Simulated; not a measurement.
## K₃ZnH₅: which input changes reach the field gradients?

Cell: a COD entry, taken as it stands.

Space group I4/mcm (No. 140); a = 7.5819, c = 11.1671 Å.

| site | Wyckoff | site symmetry | x | y | z |
| --- | --- | --- | --- | --- | --- |
| K1 | 8h | m.2m | 0.6829 | 0.1829 | 0.0000 |
| K5 | 4a | 422 | 0.0000 | 0.0000 | 0.2500 |
| Zn | 4b | -42m | 0.0000 | 0.5000 | 0.2500 |
| H9 | 4c | 4/m.. | 0.0000 | 0.0000 | 0.0000 |
| H11 | 16l | ..m | 0.1242 | 0.6242 | 0.1619 |

One atom of each set is listed; the run and its k-mesh use a cell of 18 atoms with edges of 7.74, 7.74, 7.74 Å.

Reference run. Level of theory: DFT, PBE, plane waves and PAW, scalar-relativistic, 420 eV cutoff, Γ-centred 5×5×5 k-points, Fermi–Dirac smearing 0.02 eV.

It gives V_zz (10²¹ V/m²) K5 -1.64 (η 0.00), Zn -0.90 (η 0.00), H11 0.73 (η 0.02), among others. Each of these runs changes the input as listed (caps on SCF iterations aside):

A. basis.ecutrho_ratio: not typed → 8; scf.convergence.dr2_threshold: not typed → 0.0001
B. accuracy: not typed → low; scf.n_extra_bands: not typed → 2; basis.ecutwfc: not typed → 250 eV

Problem. Which of these changes matter for the gradients?

Solution. 

```
run   K5 V_zz (η)   Zn V_zz (η)  H11 V_zz (η)  largest change of a gradient tensor, all atoms                                         note
  A  -1.64 (0.00)  -0.90 (0.00)   0.72 (0.02)                                            0.00                                    converged
  B  -1.54 (0.00)  -0.92 (0.00)   0.73 (0.02)                                            0.10  converged; cutoff below the recommended one
```

Run B moves them most, on K5 (V_zz from -1.64 to -1.54).

Run B changes accuracy, scf.n_extra_bands, basis.ecutwfc together, so the table can't tell their shares apart.

Run times: 3 timed runs behind this (inputs of 18 atoms) took 6 to 17 s of wall time each, on one thread of Intel Xeon 6975P-C (Granite Rapids). Launch command: `dft run input.yaml --threads 1 --pin off --max-ram 2560MiB --backend cpu --events-out ev --progress --plain --runs-dir out`. The hosts were shared, and the program was a development build.
